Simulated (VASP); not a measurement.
The system is MgSe.

```
Se Mg
1.0
     0.00000    2.96893    2.96893
     2.96893    0.00000    2.96893
     2.96893    2.96893    0.00000
Se Mg
1 1
Direct
  0.75000 0.75000 0.75000
  0.00000 0.00000 0.00000
```

The cell comes from a database or a generator and needn't be the stable form of this composition.

```yaml
Program: VASP 6.6.1
Task: single point
Functional: PBE
Potentials_or_basis: VASP PAW PBE potentials, release 64 (Se, Mg)
Cutoff: 520 eV
k_mesh: 8 × 8 × 8
Occupations: fermi-dirac, width 0.05 eV
Spin: no spin polarisation
```

On this cell: pressure 1.3 GPa; largest force zero by symmetry; band gap on the k mesh 2.66 eV, direct.

The same run follows on a disturbed copy (atoms moved at random, drawn with an rms of 0.05 Å):

```
Se Mg
1.0
     0.00000    2.96893    2.96893
     2.96893    0.00000    2.96893
     2.96893    2.96893    0.00000
Se Mg
1 1
Direct
  0.74436 0.75134 0.75082
  0.99579 0.00543 0.00750
```

Task: What changes?

Result: The energy moves by +2.3 meV/atom; pressure 1.4 GPa; largest force 0.207 eV/Å; band gap on the k mesh 2.60 eV, direct.

Forces in eV/Å, atoms in the order of the input:
```
Se   0.157  0.115  0.071
Mg  -0.157 -0.115 -0.071
```

Stress tensor (GPa, compression positive):
```
 1.35 -0.27 -0.42
-0.27  1.37 -0.57
-0.42 -0.57  1.37
```

Of two timed runs behind this (PBE single point; inputs of 2 atoms), the shorter needed 11 s of wall time and the longer 69 s, on one MPI rank of Intel Xeon Platinum 8488C (Sapphire Rapids). Launch command: `mpirun -np 1 vasp_std > vasp.out`. The hosts were shared, so the times are rough.
